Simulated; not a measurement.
The system is Ti.

```
Ti
1.0
     4.56737    0.00000    0.00000
    -2.28369    3.95546    0.00000
     0.00000    0.00000    2.82624
Ti
3
Direct
  0.66667 0.33333 0.50000
  0.33333 0.66667 0.50000
  0.00000 0.00000 0.00000
```

This isn't the form of Ti at room conditions, which is hcp.

Program: an electronic-structure code. Alike in all runs: task single point; level PBEsol+U; potentials or basis built-in PAW; no spin polarisation; cell as given; k mesh 7 × 7 × 9; cutoff (eV) 420; smearing fermi-dirac 0.05 eV.

Order these runs on this cell by their pressure, lowest first.
A. U Ti d U = 8 eV
B. U Ti d U = 4 eV
C. U Ti d U = 5 eV
D. U Ti d U = 6 eV

B (2.4 GPa), C (4.5 GPa), D (7.1 GPa), A (36.2 GPa).

Caveats: U without spin polarisation on a metal has little footing; the PAW data sets come from PBE, with cores solved anew for the run's functional, which leaves a small shift of forces and pressure; the U is typed as a test and isn't derived for this compound; the pressure on the cell as given is tens of GPa (some runs).

Run times: 4 timed runs behind this (PBEsol+U single point; inputs of 3 atoms) needed 2.5 to 20 s of wall time each, on 2 threads of Arm Neoverse V2. The hosts were shared with other jobs. The program was a development build.
